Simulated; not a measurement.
Set up this calculation, as the native input.

- Task: density of states
- Functional: r2SCAN
- Potentials or basis: all-electron LAPW, scalar-relativistic
- Cutoff: 247 eV (chosen from the basis error)
- Basis error allowed: 0.001 eV/atom
- k mesh: 9 × 9 × 7
- Occupations: fermi-dirac, width 0.05 eV
- Spin: no spin polarisation
- Hubbard terms: Nb d U = 8 eV, Rh d U = 8 eV

Crystal: NbRh.

```xyz
2
Lattice="2.8420 0.0000 0.0000 0.0000 2.8420 0.0000 0.0000 0.0000 3.8090" Properties=species:S:1:pos:R:3 pbc="T T T"
Rh    1.4210    1.4210    1.9045
Nb    0.0000    0.0000    0.0000
```

The input as run:

input.yaml

```yaml
crystal:
  lattice:
    - [2.842, 0.0, 0.0]
    - [0.0, 2.842, 0.0]
    - [0.0, 0.0, 3.809]
  atoms:
    - { symbol: Rh, position: [0.5, 0.5, 0.5] }
    - { symbol: Nb, position: [0.0, 0.0, 0.0] }
kpoints:
  mp_grid: { grid: [9, 9, 7] }
scf:
  occupations: { method: fermi_dirac, width: 0.05 }
hamiltonian:
  xc: r2scan
  pseudopotentials: { kind: all_electron, lapw: { basis_error: 0.001 } }
  hubbard:
    sites: [{ species: Nb, l: d, u_eff: 8 }, { species: Rh, l: d, u_eff: 8 }]
    double_counting: fll
    projectors: ortho-atomic
output:
  forces: true
  stress: true
  eigenvalues: true
  dos: { projected: false, de: 0.2, e_range: [-20, 10] }
```

Potentials or basis: all-electron LAPW, scalar-relativistic.

Command:

```bash
$ dft run input.yaml --threads 1 --pin off --max-ram 3072MiB --backend cpu --events-out ev --progress --plain --runs-dir out
```

It gave:

```yaml
Pressure: 27.7 GPa
Band_gap_on_the_k_mesh: none (metal or under the smearing width)
```

Caveat: U is the effective U less J, on atomic orbitals that reach past the spheres; U without spin polarisation on a metal has little footing; the U is typed as a test and isn't derived for this compound; the density of states is complete only up to the lowest level of the last band computed.

It took 78 s on 1 thread of Arm Neoverse N1, on a shared host, peak memory 0.53 GiB.
